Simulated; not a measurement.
Wanted: the native input for a run.

- Task: relaxation of cell and atoms
- Functional: RPBE
- Potentials or basis: all-electron LAPW, scalar-relativistic
- Basis error allowed: 0.001 eV/atom
- k mesh: 8 × 8 × 8
- Occupations: fermi-dirac, width 0.05 eV
- Spin: no spin polarisation

BaO:

```xyz
2
Lattice="0.0000 2.7500 2.7500 2.7500 0.0000 2.7500 2.7500 2.7500 0.0000" Properties=species:S:1:pos:R:3 pbc="T T T"
Ba    0.0000    0.0000    0.0000
O     2.7500    2.7500    2.7500
```

One way to write it, as run:

input.yaml

```yaml
crystal:
  lattice:
    - [0.0, 2.75, 2.75]
    - [2.75, 0.0, 2.75]
    - [2.75, 2.75, 0.0]
  atoms:
    - { symbol: Ba, position: [0.0, 0.0, 0.0] }
    - { symbol: O, position: [0.5, 0.5, 0.5] }
kpoints:
  mp_grid: { grid: [8, 8, 8] }
scf:
  occupations: { method: fermi_dirac, width: 0.05 }
hamiltonian:
  xc: rpbe
  pseudopotentials: { kind: all_electron, lapw: { basis_error: 0.001 } }
output:
  forces: true
  stress: true
relax:
  f_tol: 0.005
  max_steps: 60
  cell: {}
```

Potentials or basis: all-electron LAPW, scalar-relativistic.

The run is started by

```sh
$ dft run input.yaml --threads 1 --pin off --max-ram 3072MiB --backend cpu --events-out ev --progress --plain --runs-dir out
```

It gave:

| Quantity | Value |
| --- | --- |
| Relaxed volume | 22.43 Å³/atom |
| Relaxed cell | a = 3.988 Å, b = 3.988 Å, c = 3.988 Å, α = 60.00°, β = 60.00°, γ = 60.00° |
| Space group after relaxing (to 0.05 Å) | Fm-3m (No. 225) |
| Energy gained by relaxing | 26.3 meV/atom |
| Ionic steps | 6 |
| Pressure after relaxing | 0.0 GPa |
| Band gap on the k mesh | 2.32 eV |

Caveat: spin-orbit coupling is left out, which moves the levels of the heavy elements.

Run time: 21 s on 1 thread of Arm Neoverse V2 (shared host), peak memory 0.26 GiB.
